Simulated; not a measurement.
Runs of the program on CSO. Symmetry: Cm, No. 8, monoclinic system. The conventional cell has a = 5.201 Å, b = 7.256 Å, c = 4.245 Å, α = 90.00°, β = 102.67°, γ = 90.00°. Around S (site symmetry m) lie 1 C at 1.56 Å. O (site symmetry m) is surrounded by 1 C at 1.18 Å. C (site symmetry m) has 1 O at 1.18 Å as nearest neighbours. The cell comes from a database or a generator and needn't be the stable form of this composition.

```tsv
level	share of exact exchange	gap on the mesh (eV)	pressure (GPa)	largest force (eV/Å)
r2SCAN0 form with a typed share of exact exchange	0.35	8.04	-3.6	3.44
r2SCAN0 form with a typed share of exact exchange	0.1	6.13	-2.3	2.18
r2SCAN0 form with a typed share of exact exchange	0.15	6.51	-2.5	2.44
r2SCAN0	0.25	(b)	-3.1	2.95
r2SCAN0 form with a typed share of exact exchange	0.5	9.19	-4.4	4.15
r2SCAN0 form with a typed share of exact exchange	0	5.36	(a)	1.65
```

Alike in all rows: task single point; potentials or basis built-in PAW; no spin polarisation; cell as given; k mesh 4 × 4 × 4; cutoff (eV) 500; smearing fermi-dirac 0.05 eV.

Task: Fill in the values left out.

Result: (a) -1.7; (b) 7.28.

Caveats: the PAW data sets come from PBE, with cores solved anew for the run's functional, which leaves a small shift of forces and pressure; forces of over 1 eV/Å show positions far from the minimum, so gaps and moduli don't describe the material at rest; the thresholds are loose for stress (some runs).

A k mesh can miss the band edges.

Cost: 6 timed runs behind this (inputs of 3 atoms) took 4.6 to 73 s of wall time each (median 59 s), on 2 threads of Arm Neoverse V1. Among them: r2SCAN0 single point, 61 s. Launch command: `dft run input.yaml --threads 2 --pin off --max-ram 5632MiB --backend cpu --events-out ev --progress --plain --runs-dir out`. The hosts were shared, and the program was a development build.
